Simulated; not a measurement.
# Polymorphs of Br

Level of theory: DFT r2SCAN, scalar-relativistic, plane waves, PAW. All cells share a 500 eV cutoff and Γ-centred k meshes spaced at most 0.3 Å⁻¹ (0.19 for metals, 2π included).

Temperature and zero-point effects are left out. The comparison covers the computed candidates alone. For metals, differences of a few meV/atom aren't resolved. Weakly bound directions are ill-defined at this level, which has no dispersion term (Br Cmce, Br P6_3/mmc, Br P3_121, Br P6/mmm, Br Immm). The magnetic state reached may not be the lowest. Magnetic atoms first started from parallel or listed moments, and other orders weren't tried. A dash marks a run without spin. The functional can misorder magnetic and non-magnetic phases.

```tsv
#	started from	space group	atoms	V (Å³/atom)	ΔE (meV/atom)	gap on mesh (eV)	net m per atom / largest site m (μB)
1	database cell	Cmce (No. 64)	4	33.1	0	1.69	-
2	lonsdaleite type, changed	P6_3/mmc (No. 194)	4	37.2	69	0.87	-
3	trigonal selenium type, changed	P3_121 (No. 152)	3	36.5	85	0.00	-
4	simple hexagonal type, changed	P6/mmm (No. 191)	1	32.7	123	0.00	-
5	omega type, changed	P6/mmm (No. 191)	3	32.7	143	0.00	-
6	database cell	Immm (No. 71)	1	31.6	148	0.00	-
7	alpha-boron type, changed	R-3m (No. 166)	12	39.3	203	0.00	-
8	database cell	I4/mmm (No. 139)	1	29.8	236	0.00	-
9	graphite type, changed	P6_3/mmc (No. 194)	4	40.8	474	0.00	-
10	simple cubic type	Pm-3m (No. 221)	1	29.2	510	0.00	-
11	dhcp type, changed	P6_3/mmc (No. 194)	4	28.3	544	0.00	-
12	samarium (9R) type, changed	R-3m (No. 166)	3	28.1	550	0.00	-
13	hcp type, changed	P6_3/mmc (No. 194)	2	27.6	556	0.00	-
14	beta-tin type	I4_1/amd (No. 141)	2	30.1	557	0.00	-
15	beta-tungsten (A15) type	Pm-3n (No. 223)	8	26.0	607	0.00	-
16	database cell	Pm-3m (No. 221)	3	33.3	651	0.00	0.91 / 0.86
17	bcc type	Im-3m (No. 229)	1	26.2	666	0.00	-
18	fcc type	Fm-3m (No. 225)	1	26.0	702	0.00	-
19	diamond type	Fd-3m (No. 227)	2	42.2	790	0.00	-
```

The lowest structure: Space group Cmce (No. 64), orthorhombic, a = 7.101 Å, b = 4.255 Å, c = 8.753 Å. Around Br lie 1 Br at 2.35 Å.

```cif
data_structure
_symmetry_space_group_name_H-M 'Cmce'
_symmetry_Int_Tables_number 64
_cell_length_a 7.1015
_cell_length_b 4.2546
_cell_length_c 8.7533
_cell_angle_alpha 90.000
_cell_angle_beta 90.000
_cell_angle_gamma 90.000
_cell_volume 264.47
loop_
_atom_site_label
_atom_site_type_symbol
_atom_site_symmetry_multiplicity
_atom_site_Wyckoff_symbol
_atom_site_fract_x
_atom_site_fract_y
_atom_site_fract_z
_atom_site_occupancy
Br1 Br 8 f 0.50000 0.35998 0.11584 1
```

The second: Space group P6_3/mmc (No. 194), hexagonal, a = 4.205 Å, c = 9.705 Å. Br has 1 Br at 2.31 Å.

Cost: 23 of the runs behind this (r2SCAN cell relaxation) needed 7.9 s to 4.8 min of wall time each (median 58 s), on 1 to 4 threads (processor not recorded). The program was a development build.
